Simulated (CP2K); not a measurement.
# NbW (Cmmm) in CP2K: reference runs

How does NbW come out in PBEsol? The cell is run as given and disturbed.

Program: CP2K 2026.2. These are calculated values, not measurements. Logs are shortened: lines on timing, memory, paths and dates and some standing lists are left out, and cuts for length are marked.

### Step 1. The structure

It takes space group Cmmm (No. 65, orthorhombic). The conventional cell has a = 3.235 Å, b = 4.547 Å, c = 4.598 Å, α = 90.00°, β = 90.00°, γ = 90.00°. Around W (site symmetry mmm) lie 4 W at 2.79 Å and 4 Nb at 2.81 Å. Nb (site symmetry mmm) is surrounded by 4 Nb at 2.79 Å and 4 W at 2.81 Å.

The cell comes from a database or a generator and needn't be the stable form of this composition.

### Step 2. Single point, PBEsol

nbw_scf.inp

```
&GLOBAL
  PROJECT nbw_scf
  RUN_TYPE ENERGY_FORCE
  PRINT_LEVEL LOW
&END GLOBAL
&FORCE_EVAL
  METHOD QS
  STRESS_TENSOR ANALYTICAL
  &DFT
    BASIS_SET_FILE_NAME BASIS_MOLOPT_UZH
    POTENTIAL_FILE_NAME POTENTIAL_UZH
    &MGRID
      CUTOFF 450
      REL_CUTOFF 60
      NGRIDS 4
    &END MGRID
    &QS
      METHOD GPW
      EPS_DEFAULT 1.0E-10
    &END QS
    &KPOINTS
      SCHEME MONKHORST-PACK 10 10 6
      GAMMA_CENTERED T
      SYMMETRY T
      SYMMETRY_BACKEND SPGLIB
    &END KPOINTS
    &SCF
      SCF_GUESS ATOMIC
      EPS_SCF 1.0E-6
      MAX_SCF 100
      ADDED_MOS 16
      CHOLESKY OFF
      EPS_EIGVAL 1.0E-7
      &DIAGONALIZATION ON
        ALGORITHM STANDARD
      &END DIAGONALIZATION
      &MIXING ON
        METHOD BROYDEN_MIXING
        ALPHA 0.4
        BETA 1.5
        NBUFFER 8
      &END MIXING
      &SMEAR ON
        METHOD FERMI_DIRAC
        ELECTRONIC_TEMPERATURE [K] 580.226
      &END SMEAR
    &END SCF
    &XC
      &XC_FUNCTIONAL
        &GGA_X_PBE_SOL
        &END GGA_X_PBE_SOL
        &GGA_C_PBE_SOL
        &END GGA_C_PBE_SOL
      &END XC_FUNCTIONAL
    &END XC
    &PRINT
      &KPOINTS ON
      &END KPOINTS
      &MULLIKEN ON
      &END MULLIKEN
      &MO ON
        ENERGIES T
        OCCUPATION_NUMBERS T
        &EACH
          QS_SCF 0
        &END EACH
        ADD_LAST NUMERIC
      &END MO
      &LOWDIN ON
      &END LOWDIN
      &HIRSHFELD ON
        SHAPE_FUNCTION DENSITY
      &END HIRSHFELD
      &E_DENSITY_CUBE ON
        STRIDE 1
      &END E_DENSITY_CUBE
      &V_HARTREE_CUBE ON
        STRIDE 1
      &END V_HARTREE_CUBE
      &ELF_CUBE ON
        STRIDE 1
      &END ELF_CUBE
    &END PRINT
  &END DFT
  &SUBSYS
    &CELL
      A 2.7902430850 0.0000000000 0.0000000000
      B -0.9150821768 2.6359212969 0.0000000000
      C 0.0000000000 0.0000000000 4.5984946638
      PERIODIC XYZ
    &END CELL
    &COORD
      SCALED
      W   0.5000000000 0.5000000000 0.5000000000
      Nb  0.0000000000 0.0000000000 0.0000000000
    &END COORD
    &KIND W
      BASIS_SET TZVP-MOLOPT-PBE-GTH-q14
      POTENTIAL GTH-PBE-q14
    &END KIND
    &KIND Nb
      BASIS_SET TZVP-MOLOPT-PBE-GTH-q13
      POTENTIAL GTH-PBE-q13
    &END KIND
    &PRINT
      &ATOMIC_COORDINATES ON
      &END ATOMIC_COORDINATES
      &CELL ON
      &END CELL
    &END PRINT
  &END SUBSYS
  &PRINT
    &FORCES ON
    &END FORCES
    &STRESS_TENSOR ON
    &END STRESS_TENSOR
  &END PRINT
&END FORCE_EVAL
```

Potentials or basis: POTENTIAL_UZH W GTH-PBE-q14, Nb GTH-PBE-q13; TZVP-MOLOPT-PBE-GTH basis.

The run is started by

```console
$ OMP_NUM_THREADS=1 cp2k.psmp -i nbw_scf.inp -o nbw_scf.out
```

nbw_scf.out:

```text

 CP2K| version string:                                       CP2K version 2026.2
 CP2K| Input file name                                               nbw_scf.inp

 GLOBAL| Force Environment number                                              1
 GLOBAL| Basis set file name                                    BASIS_MOLOPT_UZH
 GLOBAL| Potential file name                                       POTENTIAL_UZH
 GLOBAL| MM Potential file name                                     MM_POTENTIAL
 GLOBAL| Coordinate file name                                      __STD_INPUT__
 GLOBAL| Method name                                                        CP2K
 GLOBAL| Project name                                                    nbw_scf
 GLOBAL| Run type                                                   ENERGY_FORCE
 GLOBAL| FFT library                                                       FFTW3
 GLOBAL| Diagonalization library                                       ScaLAPACK
 GLOBAL| Cholesky decomposition library                                ScaLAPACK
 GLOBAL| DGEMM library                                                      BLAS
 GLOBAL| Direct generalized diagonalization requested                          F
 GLOBAL| Matrix multiplication library                                 ScaLAPACK
 GLOBAL| Global print level                                                  LOW
 GLOBAL| Total number of message passing processes                             1
 GLOBAL| Number of threads for this process                                    1
 GLOBAL| CPU model name                          Intel(R) Xeon(R) Platinum 8488C

 CELL| Volume [angstrom^3]:                                            33.821290
 CELL| Vector a [angstrom]:       2.790     0.000     0.000   |a| =     2.790243
 CELL| Vector b [angstrom]:      -0.915     2.636     0.000   |b| =     2.790243
 CELL| Vector c [angstrom]:       0.000     0.000     4.598   |c| =     4.598495
 CELL| Angle (b,c), alpha [degree]:                                    90.000000
 CELL| Angle (a,c), beta  [degree]:                                    90.000000
 CELL| Angle (a,b), gamma [degree]:                                   109.144873
 CELL| Numerically orthorhombic:                                              NO
 CELL| Periodicity                                                           XYZ

 CELL_REF| Volume [angstrom^3]:                                        33.821290
 CELL_REF| Vector a [angstrom     2.790     0.000     0.000   |a| =     2.790243
 CELL_REF| Vector b [angstrom    -0.915     2.636     0.000   |b| =     2.790243
 CELL_REF| Vector c [angstrom     0.000     0.000     4.598   |c| =     4.598495
 CELL_REF| Angle (b,c), alpha [degree]:                                90.000000
 CELL_REF| Angle (a,c), beta  [degree]:                                90.000000
 CELL_REF| Angle (a,b), gamma [degree]:                               109.144873
 CELL_REF| Numerically orthorhombic:                                          NO
 CELL_REF| Periodicity                                                       XYZ

 GENERATE|  Preliminary Number of Bonds generated:                             0
 GENERATE|  Achieved consistency in connectivity generation.

 *******************************************************************************
 *******************************************************************************
[... 142 lines left out ...]
  Electronic entropic energy:                                  -0.00046514961093
  Fermi energy:                                                 0.54247910924628

  Total energy:                                              -124.63317973597587
  Total energy (extrapolated to T->0):                       -124.63294716117041

 MO| EIGENVALUES AND OCCUPATION NUMBERS FOR K POINT 1
 MO|
 MO|  Index      Eigenvalue [a.u.]        Eigenvalue [eV]             Occupation
 MO|      1              -2.138758             -58.198565               2.000000
 MO|      2              -1.431075             -38.941539               2.000000
 MO|      3              -0.852129             -23.187612               2.000000
 MO|      4              -0.844209             -22.972089               2.000000
 MO|      5              -0.836219             -22.754685               2.000000
 MO|      6              -0.584462             -15.904012               2.000000
[... 490 lines left out ...]
 MO|     29               1.486954              40.462072               0.000000
 MO|     30               1.504224              40.932029               0.000000
 MO| Sum:                                                              27.794917
 MO| E(Fermi):            0.542479 a.u.         14.761607 eV

 [... the levels of further k-points ...]

 The electron density is written in Cube    file format to the file:

 nbw_scf-ELECTRON_DENSITY-1_0.cube

 !-----------------------------------------------------------------------------!
                     Mulliken Population Analysis

 #  Atom  Element  Kind  Atomic population                           Net charge
       1     W        1         14.210551                             -0.210551
       2     Nb       2         12.789449                              0.210551
 # Total charge                             27.000000                 -0.000000

 !-----------------------------------------------------------------------------!

 !-----------------------------------------------------------------------------!
                           Hirshfeld Charges

  #Atom  Element  Kind  Ref Charge     Population                    Net charge
      1       W      1      14.000         14.084                        -0.084
      2       Nb     2      13.000         12.916                         0.084

  Total Charge                                                            0.000
 !-----------------------------------------------------------------------------!

 LOWDIN POPULATION ANALYSIS

 #  Atom  Element  Kind  Atomic population                           Net charge
       1     W        1         13.921807                              0.078193
       2     Nb       2         13.078193                             -0.078193
 # Total charge                             27.000000                  0.000000

               ----- ELF is computed on the real space grid -----

 ELF is written in Cube    file format to the file:

 nbw_scf-ELF_S1-1_0.cube

 ENERGY| Total FORCE_EVAL ( QS ) energy [hartree]           -124.633180047111566

 FORCES| Atomic forces [hartree/bohr]
 FORCES|   Atom     x               y               z               |f|
 FORCES|      1 -2.19362182E-15  1.40142613E-14 -2.92157330E-14   3.24772313E-14
 FORCES|      2 -4.63614983E-15  2.51420114E-13 -1.31053624E-13   2.83564137E-13
 FORCES| Sum    -6.82977164E-15  2.65434375E-13 -1.60269357E-13
 FORCES| Total atomic force                                       3.10142419E-13

 STRESS| Analytical stress tensor [bar]
 STRESS|                        x                   y                   z
 STRESS|      x       -5.69601145180E+04  -2.33940714138E+03   1.03945552515E-09
 STRESS|      y       -2.33940714138E+03  -5.85843958169E+04   1.18005249120E-09
 STRESS|      z        1.03945552515E-09   1.18005249120E-09  -5.24997478167E+04
 STRESS| 1/3 Trace                                            -5.60147527172E+04
 STRESS| Determinant                                          -1.74902965970E+14

 STRESS| Eigenvectors and eigenvalues of the analytical stress tensor [bar]
 STRESS|                        1                   2                   3
 STRESS| Eigenvalues  -6.02486231142E+04  -5.52958872207E+04  -5.24997478167E+04
 STRESS|      x           0.579673885580      0.814848566531      0.000000000000
 STRESS|      y           0.814848566531     -0.579673885580      0.000000000000
 STRESS|      z          -0.000000000000     -0.000000000000      1.000000000000
```

Run time: 2.2 min. Hardware: 1 thread of Intel Xeon Platinum 8488C (Sapphire Rapids), shared host; peak memory 0.45 GiB.

What came out:

```
Free energy            : -3391.4413 eV
Pressure               : -5.6 GPa
Band gap on the k mesh : none (metal or under the smearing width)
Mulliken charges       : W -0.21; Nb +0.21 e
Hirshfeld charges      : W -0.08; Nb +0.08 e
```

Stress tensor (GPa, compression positive):
```
-5.70 -0.23  0.00
-0.23 -5.86  0.00
 0.00  0.00 -5.25
```

Levels at points of the mesh, in eV from the Fermi level:
| k point | band 11 | band 12 | band 13 | band 14 | band 15 | band 16 | band 17 | band 18 |
| --- | --- | --- | --- | --- | --- | --- | --- | --- |
| (0.00, 0.00, 0.00) | -2.36 | -0.08 | -0.05 | 0.01 | 1.86 | 2.90 | 3.04 | 3.51 |
| (0.00, 0.00, 0.50) | -1.72 | -0.99 | -0.86 | -0.48 | 2.21 | 2.34 | 2.86 | 3.03 |
| (0.00, 0.50, 0.00) | -2.11 | -1.89 | -0.91 | -0.90 | 2.48 | 3.16 | 3.56 | 4.42 |
| (0.00, 0.50, 0.50) | -2.44 | -2.07 | 1.49 | 2.39 | 3.05 | 3.06 | 3.89 | 4.22 |
| (0.50, 0.50, 0.00) | -4.40 | -2.26 | 1.95 | 3.06 | 3.91 | 5.75 | 5.85 | 5.87 |
| (0.50, 0.50, 0.50) | -2.45 | -2.31 | 0.17 | 0.66 | 0.83 | 1.77 | 6.03 | 6.70 |

Caveat: Mulliken charges move with the basis; the potentials were made for another functional, which shifts forces and pressure; the basis of atomic orbitals isn't converged, which shifts pressures, moduli and gaps. Spin-orbit coupling is left out, which matters for the levels of W.

### Step 3. Single point, PBEsol (atoms moved at random, drawn with an rms of 0.05 Å)

Changes to nbw_scf.inp since step 2:

```diff
@@ -73,11 +73,2 @@
       &END HIRSHFELD
-      &E_DENSITY_CUBE ON
-        STRIDE 1
-      &END E_DENSITY_CUBE
-      &V_HARTREE_CUBE ON
-        STRIDE 1
-      &END V_HARTREE_CUBE
-      &ELF_CUBE ON
-        STRIDE 1
-      &END ELF_CUBE
     &END PRINT
@@ -93,4 +84,4 @@
       SCALED
-      W   0.5000000000 0.5000000000 0.5000000000
-      Nb  0.0000000000 0.0000000000 0.0000000000
+      W   0.4916020000 0.5051060000 0.5036180000
+      Nb  -0.0025430000 0.0145110000 0.0031080000
     &END COORD
```

Potentials or basis: POTENTIAL_UZH W GTH-PBE-q14, Nb GTH-PBE-q13; TZVP-MOLOPT-PBE-GTH basis.

The run is started by

```console
$ OMP_NUM_THREADS=1 cp2k.psmp -i nbw_scf.inp -o nbw_scf.out
```

It took 2.4 min on 1 thread of Intel Xeon Platinum 8488C (Sapphire Rapids), shared host; peak memory 0.55 GiB.

Results (log left out):

```
Free energy            : -3391.4388 eV
Pressure               : -5.6 GPa
Largest force          : 0.192 eV/Å
Band gap on the k mesh : none (metal or under the smearing width)
Mulliken charges       : W -0.21; Nb +0.21 e
Hirshfeld charges      : W -0.08; Nb +0.08 e
```

Forces on the atoms (eV/Å):
```
W    0.064  0.179 -0.025
Nb  -0.065 -0.179  0.025
```

Stress tensor (GPa, compression positive):
```
-5.68 -0.22  0.00
-0.22 -5.86  0.00
 0.00  0.00 -5.19
```

Levels at points of the mesh, in eV from the Fermi level:
| k point | band 10 | band 11 | band 12 | band 13 | band 14 | band 15 | band 16 | band 17 | band 18 | band 19 |
| --- | --- | --- | --- | --- | --- | --- | --- | --- | --- | --- |
| (0.00, 0.00, 0.00) | -4.47 | -2.36 | -0.09 | -0.05 | 0.01 | 1.86 | 2.90 | 3.04 | 3.51 | 4.19 |
| (0.00, 0.00, 0.50) | -4.31 | -1.72 | -0.99 | -0.86 | -0.48 | 2.21 | 2.34 | 2.86 | 3.01 | 3.06 |
| (0.00, 0.50, 0.00) | -2.77 | -2.14 | -1.87 | -0.92 | -0.90 | 2.48 | 3.16 | 3.56 | 4.42 | 7.61 |
| (0.00, 0.50, 0.50) | -4.33 | -2.44 | -2.07 | 1.49 | 2.39 | 3.05 | 3.06 | 3.89 | 4.22 | 6.59 |
| (0.50, 0.00, 0.00) | -2.77 | -2.12 | -1.89 | -0.94 | -0.88 | 2.48 | 3.17 | 3.56 | 4.42 | 7.61 |
| (0.50, 0.00, 0.50) | -4.33 | -2.44 | -2.07 | 1.49 | 2.39 | 3.05 | 3.06 | 3.89 | 4.22 | 6.59 |
| (0.50, 0.50, 0.00) | -4.46 | -4.40 | -2.26 | 1.95 | 3.06 | 3.91 | 5.74 | 5.85 | 5.87 | 6.92 |
| (0.50, 0.50, 0.50) | -3.24 | -2.45 | -2.31 | 0.16 | 0.61 | 0.89 | 1.78 | 6.03 | 6.70 | 7.48 |

Caveat: Mulliken charges move with the basis; the potentials were made for another functional, which shifts forces and pressure; the basis of atomic orbitals isn't converged, which shifts pressures, moduli and gaps. The run has no spin-orbit coupling, so splittings on W are missing.
